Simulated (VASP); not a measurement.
# Al₂Pt: 2 changes to a working input (phonons at the zone centre)

Al₂Pt, Fm-3m (no. 225), 3 atoms in the cell. LDA, zone-centre phonons; PAW potentials Pt, Al (LDA set).

This input works:

INCAR:
```
ALGO = Normal
EDIFF = 1E-7
ENCUT = 310
GGA = CA
IBRION = 6
ISIF = 2
ISMEAR = 1
KPAR = 4
LASPH = T
LCHARG = F
LREAL = F
LWAVE = F
NELM = 120
NFREE = 2
NSW = 1
POTIM = 0.015
PREC = Accurate
SIGMA = 0.2
```

KPOINTS:
```
Automatic mesh
0
Gamma
  12 12 12
  0 0 0
```

POSCAR:
```
Al2Pt
1.0
    0.0000000000      2.9294289941      2.9294289941
    2.9294289941      0.0000000000      2.9294289941
    2.9294289941      2.9294289941      0.0000000000
Pt Al
1 2
Direct
    0.0000000000      0.0000000000      0.0000000000
    0.7500000000      0.7500000000      0.7500000000
    0.2500000000      0.2500000000      0.2500000000
```

Commands:
```
cat potpaw_LDA.64/Pt/POTCAR potpaw_LDA.64/Al/POTCAR > POTCAR
mpirun -np 4 vasp_std > vasp.out
```

Change A:

```
- GGA = CA
- IBRION = 6
+ IBRION = 8
+ METAGGA = R2SCAN
```

Change B:

```
- ENCUT = 310
+ ENCUT = 130
```

How does each of the changed runs end?

## Answer

- A: VASP stops with «You have switched on METAGGA and linear-response routines. This combination is currently not supported. If you have selected LEPSILON=.TRUE., you can try using LCALCEPS=.TRUE. instead. In all other cases, VASP will stop. SOOO sorry». Perturbation theory with a meta-GGA.
- B: The run ends normally, but its results are wrong: optical modes off by up to 17.3 cm⁻¹. Cutoff far too low.

The working inputs serve as the yardstick here. Their own meshes and cutoffs needn't be converged.

Run times: 4 timed runs behind this (1 unconverged or failed) lasted 12 s to 9.8 min of wall time each, on 4 MPI ranks of Intel Xeon Platinum 8488C (Sapphire Rapids). Among them: LDA relaxation, 9.8 min. The hosts were shared with other jobs, which can slow a run.
